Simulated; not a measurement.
# Al2O3: an axial (c/a) deformation path

The task here is to estimate one member of a computed series from the others.

Computed with an electronic-structure code (DFT r2SCAN, scalar-relativistic, plane waves, PAW, unless a step's input says otherwise).

## The system as given

The structure is trigonal, space group R3m (No. 160). The conventional cell has a = 3.002 Å, b = 3.002 Å, c = 17.300 Å, α = 90.00°, β = 90.00°, γ = 120.00°. Al (site symmetry 3m) is surrounded by 6 O at 1.96 to 1.98 Å. Al (site symmetry 3m) is surrounded by 5 O at 1.73 to 1.96 Å. Around O (site symmetry 3m) lie 3 Al at 1.73 Å. O (site symmetry 3m) is surrounded by 4 Al at 1.92 to 1.98 Å. O (site symmetry 3m) is surrounded by 4 Al at 1.96 Å.

Coordinates:

```xyz
5
Lattice="1.5008 0.8665 5.7667 -1.5008 0.8665 5.7667 0.0000 -1.7330 5.7667" Properties=species:S:1:pos:R:3 pbc="T T T"
Al    0.0000    0.0000   13.9623
Al    0.0000    0.0000    5.3066
O     0.0000    0.0000   16.8128
O     0.0000    0.0000    7.2293
O     0.0000    0.0000    3.3475
```

It goes back to an entry of the Materials Project, which need not be the stable form.

The cell is taken as given, not relaxed at this level.

The first run:

input.yaml

```yaml
crystal:
  lattice:
    - [1.500843248, 0.8665122532, 5.76671378]
    - [-1.500843248, 0.8665122532, 5.76671378]
    - [0.0, -1.7330245065, 5.76671378]
  atoms:
    - { symbol: Al, position: [0.80706128, 0.80706128, 0.80706128] }
    - { symbol: Al, position: [0.30673961, 0.30673961, 0.30673961] }
    - { symbol: O, position: [0.97182741, 0.97182741, 0.97182741] }
    - { symbol: O, position: [0.41787587, 0.41787587, 0.41787587] }
    - { symbol: O, position: [0.19349481, 0.19349481, 0.19349481] }
basis:
  ecutwfc: 500
kpoints:
  mp_grid: { grid: [12, 12, 12] }
hamiltonian:
  xc: r2scan
scf:
  occupations: { method: gaussian, width: 0.05 }
output:
  forces: true
  stress: true
  eigenvalues: true
  write_density: true
  write_potential: true
  elf: true
  volumetric_format: npy
```

Run with:

```bash
$ dft run input.yaml --threads 1 --pin off --max-ram 2560MiB --backend cpu --events-out ev --progress --plain --runs-dir out
```

Steps of the session up to this table: The undisturbed cell; At ρ = 0.850; ρ = 1.200; ρ = 0.920; At ρ = 1.100; ρ = 0.960; Point ρ = 1.050; At ρ = 0.800; Point ρ = 1.300.

One table of the session follows, with a row left open; its other results are not shown here.

```
    ρ  ΔE (meV/atom)  pressure (GPa)  gap on the mesh (eV)
0.800          327.4             6.2                  4.00
0.850          175.9             2.2                  4.39
0.920           48.2            -0.1                  4.73
0.960           12.2            -0.1                  4.92
1.000            0.0             0.7                  5.09
1.050           16.0             2.6                  5.25
1.100           64.3             5.4                  5.34
1.200              ?               ?                     ?
1.300          542.2            23.1                  3.68
```

Q: Estimate the row for ρ = 1.200 from the others.

Worked estimate for «ΔE (meV/atom)». A straight line through the neighbours (1.100, 64.3) and (1.300, 542.2) gives 64.3 + (542.2 − 64.3) × (1.200 − 1.100) / (1.300 − 1.100) = 303.2; a parabola fitted to 3 rows on both sides gives 246.3.

The run gave: ΔE (meV/atom): 249.9; pressure (GPa): 13.1; gap on the mesh (eV): 4.83. In «ΔE (meV/atom)» the line misses by +53.3 and the parabola by -3.6.

Timing: 9 of the runs behind this (r2SCAN single point; inputs of 5 atoms) took 29 to 46 s of wall time each (median 31 s), on one thread of Arm Neoverse V2. The hosts were shared, so the times are rough. The program was a development build.
